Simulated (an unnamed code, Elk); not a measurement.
**Mg2Si: Fourier components of the all-electron density**

```yaml
crystal:
  lattice:
    - [0.00000, 3.19500, 3.19500]
    - [3.19500, 0.00000, 3.19500]
    - [3.19500, 3.19500, 0.00000]
  atoms:
    - { symbol: Mg, position: [0.25000, 0.25000, 0.25000] }
    - { symbol: Mg, position: [0.75000, 0.75000, 0.75000] }
    - { symbol: Si, position: [0.00000, 0.00000, 0.00000] }
```

Atoms are numbered in the order listed.

The cell is COD entry 9009039, as deposited and not checked against the literature; nothing was relaxed. It differs from other determinations.

The calculation used DFT, PBE, all-electron APW+lo, Dirac cores, scalar-relativistic bands (Elk 11.2.3 with local patches).

Sampling and basis: a Γ-centred 9×9×9 k mesh, Fermi–Dirac smearing of 0.0544 eV, R·Kmax = 8 on the mean sphere radius, lmax = 10, no spin polarisation; local orbitals for empty d or f shells were added to the species files; the unnamed code's LAPW agrees with Elk's plain run of this crystal within 0.15 eV in the gap (where the two part, Elk's levels and gaps are left out).

|F| is in electrons for the cell listed above (3 atoms), for atoms at rest (no thermal factor, no anomalous dispersion); h k l refer to that cell's reciprocal vectors, one member of each set of equal d and |F|.

```tsv
h k l	count	d (Å)	sin θ/λ (1/Å)	F modulus (e)
1 1 1	8	3.6893	0.136	11.45
0 1 1	6	3.1950	0.156	7.93
1 2 1	12	2.2592	0.221	26.00
0 1 2	24	1.9267	0.260	?
2 0 0	8	1.8446	0.271	7.10
2 2 0	6	1.5975	0.313	22.56
3 1 1	24	1.4660	0.341	?
1 -1 -2	24	1.4288	0.350	5.97
2 3 3	24	1.3044	0.383	20.15
3 1 3	24	1.2298	0.407	7.12
0 0 3	8	1.2298	0.407	7.13
0 2 -2	12	1.1296	0.443	?
```

Task: Fill in the row 0 1 2.

Result: |F| = 8.57 e.

Task: Fill in the row 0 2 -2.

Result: |F| = 18.14 e.

Task: Fill in the row 3 1 1.

Result: |F| = 7.79 e.

Task: What is F(000)?

Result: The number of electrons in the cell, 38.

Wall times with 3 atoms in the input: unnamed code, 16 s on one thread of Arm Neoverse V1; time covers all that its run computed. The hosts were shared, so the times are rough. The unnamed code was a development build.
